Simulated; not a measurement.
## InRhO3: In-115 NMR of the central transition

Cell: a computed structure from the Materials Project (it need not be an observed phase), taken as it stands.

```cif
data_InRhO3
_symmetry_space_group_name_H-M 'Pnma'
_symmetry_Int_Tables_number 62
_cell_length_a 5.4988
_cell_length_b 7.8663
_cell_length_c 5.3407
_cell_angle_alpha 90.000
_cell_angle_beta 90.000
_cell_angle_gamma 90.000
loop_
_atom_site_label
_atom_site_type_symbol
_atom_site_symmetry_multiplicity
_atom_site_Wyckoff_symbol
_atom_site_fract_x
_atom_site_fract_y
_atom_site_fract_z
In In 4 c 0.5623 0.2500 0.5249
Rh Rh 4 b 0.5000 0.0000 0.0000
O9 O 4 c 0.9301 0.2500 0.3638
O13 O 8 d 0.8002 0.0783 0.8030
```

One atom of each set is listed.

The numbers come from a DFT calculation (r2SCAN, plane waves and PAW, scalar-relativistic, 500 eV cutoff, Γ-centred 4×3×4 k-points, Fermi–Dirac smearing 0.02 eV).

In-115 has I = 9/2 and Q = 772.0 mb (Pyykkö 2018); at 7.05 T its Larmor frequency is ν₀ = 66.2 MHz (from the bare nuclear moment; shielding lowers the observed one by a per cent or two). Only the quadrupole interaction is simulated: positions count from each site's isotropic chemical shift, and shift anisotropy, dipolar and J coupling are left out.

**Question.** What does the In-115 spectrum (static powder) show for each site?

**Answer.** 

```
site         first shell  C_Q (MHz)     η  P_Q (MHz)  δ_QIS (ppm)  breadth (kHz)
  In  6 O at 2.18–2.40 Å       -175  0.63        186       -10991           5252
```

δ_QIS = −(ν_Q²/30ν₀²)[I(I+1) − 3/4](1 + η²/3) × 10⁶ ppm with ν_Q = 3|C_Q|/[2I(2I−1)]; it falls as 1/B₀² in ppm, and the breadth as 1/B₀ in kHz.

At this cell the r2SCAN pressure is -9 GPa, so with r2SCAN the cell would shrink if it were relaxed. The entry's cell may itself be off. Without spin–orbit coupling (the program notes it for In) the gradients can shift by some per cent, and by up to a factor of two, as the program warns.

Timing: the run behind this (20 atoms in its input) needed 96 s (wall time) on one thread of Arm Neoverse V2. Launch command: `dft run input.yaml --threads 1 --pin off --max-ram 2560MiB --backend cpu --events-out ev --progress --plain --runs-dir out`. The host was shared with other jobs. The program was a development build.
